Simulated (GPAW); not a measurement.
Wanted: an ASE script for a GPAW 26.7.0 run.

```yaml
Task: relaxation of cell and atoms
Functional: LDA
Potentials_or_basis: the program's PAW data sets (release 1.2.1) made for this functional
Cutoff: 600 eV
Basis: pw
k_mesh: 11 × 11 × 11
Occupations: fermi-dirac, width 0.05 eV
Spin: no spin polarisation
Target_pressure: 20 GPa
Maxiter: 150
Optimizer: BFGS
Fmax: 0.02 eV/Å
Max_steps: 60
Target_pressure: 20 GPa
Convergence: density=1e-05 forces=0.0001
```

The structure of W lies in W.xyz:

```xyz
1
Lattice="0.0000000000 2.0300000000 2.0300000000 2.0300000000 0.0000000000 2.0300000000 2.0300000000 2.0300000000 0.0000000000" Properties=species:S:1:pos:R:3 pbc="T T T"
W      0.0000000000      0.0000000000      0.0000000000
```

This isn't the form of W at room conditions, which is bcc.

These files were run (other wordings do the same):

run.py

```python
from ase.filters import FrechetCellFilter
from ase.io import read, write
from ase.optimize import BFGS
from ase.units import GPa
from gpaw import GPAW, PW

atoms = read('W.xyz')

calc = GPAW(mode=PW(600),
            xc='LDA',
            kpts={'size': (11, 11, 11), 'gamma': True},
            occupations={'name': 'fermi-dirac', 'width': 0.05},
            nbands=16,
            convergence={'density': 1e-05, 'forces': 0.0001},
            maxiter=150,
            txt='gpaw.txt')
atoms.calc = calc
opt = BFGS(FrechetCellFilter(atoms, scalar_pressure=20 * GPa), trajectory='relax.traj', logfile='-')
done = opt.run(fmax=0.02, steps=60)
calc.write('gs.gpw')
write('result.traj', atoms)
print('Converged:', done)
print('Cell:', atoms.cell.cellpar().round(4))
print('Volume:', round(atoms.get_volume(), 4))
print(atoms.get_scaled_positions().round(5))
```

Potentials or basis: the program's PAW data sets (release 1.2.1) made for this functional, pw.

Launch:

```console
$ OMP_NUM_THREADS=1 python run.py
```

Results of the run:

```json
{"Relaxed volume": "14.81 Å³/atom", "Relaxed cell": "a = 2.756 Å, b = 2.756 Å, c = 2.756 Å, α = 60.00°, β = 60.00°, γ = 60.00°", "Space group after relaxing (to 0.05 Å)": "Fm-3m (No. 225)", "Energy change on relaxing (the enthalpy is what falls)": "-13.2 meV/atom", "Ionic steps": "4", "Pressure after relaxing": "19.9 GPa", "Band gap on the k mesh": "none (metal or under the smearing width)"}
```

Caveat: the real-space grid changes only in steps as the cell moves.

Wall time 25 s on 1 thread of Arm Neoverse V2, with other jobs on the host, peak memory 0.16 GiB.
